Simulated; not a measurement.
# How much do the gradients of ScAl3C3 depend on the method?

Cell: a Materials Project structure (computed, not necessarily an observed phase), taken as it stands.

```cif
data_ScAl3C3
_symmetry_space_group_name_H-M 'P6_3/mmc'
_symmetry_Int_Tables_number 194
_cell_length_a 3.3452
_cell_length_b 3.3452
_cell_length_c 16.7226
_cell_angle_alpha 90.000
_cell_angle_beta 90.000
_cell_angle_gamma 120.000
loop_
_atom_site_label
_atom_site_type_symbol
_atom_site_symmetry_multiplicity
_atom_site_Wyckoff_symbol
_atom_site_fract_x
_atom_site_fract_y
_atom_site_fract_z
Sc Sc 2 a 0.0000 0.0000 0.0000
Al3 Al 4 f 0.3333 0.6667 0.3702
Al6 Al 2 d 0.3333 0.6667 0.7500
C9 C 2 c 0.3333 0.6667 0.2500
C11 C 4 f 0.6667 0.3333 0.4127
```

One atom of each set is listed.

First run. All values are calculated (DFT, PBE, plane waves and PAW, scalar-relativistic, 420 eV cutoff, Γ-centred 11×11×2 k-points, Fermi–Dirac smearing 0.05 eV), not measured.

| site | V_zz (10²¹ V/m²) | η |
| --- | --- | --- |
| Sc | -0.034 | 0.00 |
| Al3 | -0.33 | 0.00 |
| Al6 | 7.39 | 0.00 |
| C9 | 1.05 | 0.00 |
| C11 | 0.16 | 0.00 |

Second run. The same atoms and settings, except that the functional is r2SCAN and the cutoff is 500 eV.

**Question.** Given the first result, estimate the second.

**Answer.** 

```tsv
site	V_zz	η	change of V_zz
Sc	-0.19	0.00	-0.15
Al3	-0.35	0.00	-0.02
Al6	7.38	0.00	-0.01
C9	1.05	0.00	0.00
C11	0.18	0.00	+0.02
```

The largest change of V_zz is on Sc, from -0.034 to -0.19. The first run finds no gap above 0.1 eV, the second does.

For the first run: The run finds no gap above 0.1 eV (a metal, or nearly one), so the gradients can move by 10 % or more with the k-mesh. Semilocal functionals make gaps too small and can close them, so the real compound need not be a metal.
For the second run: With a gap of 0.3 eV under a smearing of 0.05 eV the band edges are partly filled, so small gradients can hang on the smearing and the k-mesh. With these PAW files V_zz is typically within 2 to 3 % of all-electron values, but misses above 10 % occur on Al.

Of two timed runs behind this (inputs of 14 atoms), the shorter needed 20 s of wall time and the longer 42 s, on one thread of Arm Neoverse V1. Launch command: `dft run input.yaml --threads 1 --pin off --max-ram 2560MiB --backend cpu --events-out ev --progress --plain --runs-dir out`. The hosts were shared, so the times are rough. The program was a development build.
